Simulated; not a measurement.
# CaPd₅: strain energy, fitted

CaPd₅, P6/mmm, a = 5.260 Å, c = 4.381 Å. The structure is a COD entry; whether it is the stable form wasn't checked. The program: PBEsol, PAW, 420 eV, Γ-centred 12×12×8 mesh on 6 atoms, Gaussian smearing 0.10 eV; no spin polarisation. Series: uniaxial strain along c, with a, b and atoms relaxed; x is the strain in per cent. y is the free energy over the unstrained cell, V0 = 17.496 Å³/atom.

```
x (%) y (meV/atom)
 -3.0             ?
 -1.5          2.51
  0.0          0.00
  1.5          2.33
  3.0          9.09
```

Problem. Fit y = c2 x² + c3 x³ to the other rows, turn c2 into a modulus, and predict the missing energy.

Solution. Least squares on the rows shown. y = 1.078 x² − 0.02291 x³. In eV per unit strain² c2 is 10.78; this is Young's modulus along the axis (E = ½ Y V0 ε²): 2 × 10.78 × 160.2 / (17.496) = 197 GPa. At x = -3.0 the fit asked for gives 10.32 meV/atom. The run gave 10.50 meV/atom, so the fit is 0.18 meV/atom too low, 1.7 % of the span of the series, against an rms of 0.01 meV/atom on the fitted rows. The row lies outside the fitted range. With a term in x⁴ added, a fit to the same known rows (none to spare) predicts 10.53 meV/atom, so most of the miss is curvature that the known rows already hold.

Wall-clock times with 6 atoms in the input, where recorded: PBEsol single point, 29 s; PBEsol cell relaxation (4 runs), 4.5 to 4.9 min each. They ran on one thread of Arm Neoverse V2. Each time covers all that its run computed. The hosts were shared, so the times are rough. The program was a development build.
